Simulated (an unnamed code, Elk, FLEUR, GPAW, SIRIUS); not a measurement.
## Programs and potentials compared: the equilibrium volume of 10 crystals

The same calculation (PBEsol, Γ-centred k mesh with a spacing near 0.25 Å⁻¹, Fermi-Dirac smearing of 0.05 eV, no spin-orbit coupling) was run on each cell with:

- A: SIRIUS, PseudoDojo 0.4.1 PBEsol standard (scalar relativistic), cutoffs 765 to 1254 eV
- B: Elk, APW+lo, large basis, all-electron
- C: unnamed-code LAPW, all-electron LAPW, scalar-relativistic
- D: GPAW, PAW data sets generated for this functional, cutoffs 600 to 800 eV
- E: FLEUR, all-electron

Volumes are energy minima over scaled cells at fixed shape and fractions. Among the elements in a form other than the usual one at room conditions: Sn. Not every cell is the stable form of its formula. Spin polarisation and spin-orbit coupling are off unless named.

```csv
crystal,A (Å³/atom),B (Å³/atom),C (Å³/atom),D (Å³/atom),E (Å³/atom)
SnSe (Fm-3m),26.288,26.270,26.269,26.194,26.277
Cu (Fm-3m),11.293,11.302,11.307,11.463,11.303
WC (Fm-3m),10.267,10.255,10.252,10.244,10.256
Pd (Fm-3m),14.531,14.525,14.530,14.565,14.528
RbAu (Pm-3m),32.518,32.520,32.525,32.752,32.519
Pb (Fm-3m),29.952,29.961,29.940,29.783,29.963
Sn (Fd-3m),35.078,34.993,34.985,34.787,34.975
NaI (Fm-3m),32.811,32.832,32.827,32.862,32.838
Ta (Im-3m),17.639,17.622,17.621,17.657,17.621
HfC (Fm-3m),12.247,12.227,12.226,12.306,12.228
```

Against the mean of the all-electron results, the mean absolute deviation is A 0.09, B 0.01, C 0.02, D 0.48, E 0.01 %. The largest single deviation is +1.41 %, for Cu in D. The figures use the values as printed. The all-electron reference has errors of its own basis, so a deviation may be partly its. Meshes of this size aren't converged for metals, which the comparison doesn't need. The functional is the same throughout, so these differences measure potentials, basis sets and numerical settings.

Wall time of the runs, where recorded: PBEsol equation of state in the unnamed code (10 runs), 28 s to 1.7 min each on one thread. They ran on various AMD EPYC, Arm Neoverse and Intel Xeon processors. The hosts were shared, so the times are rough. The unnamed code was a development build.
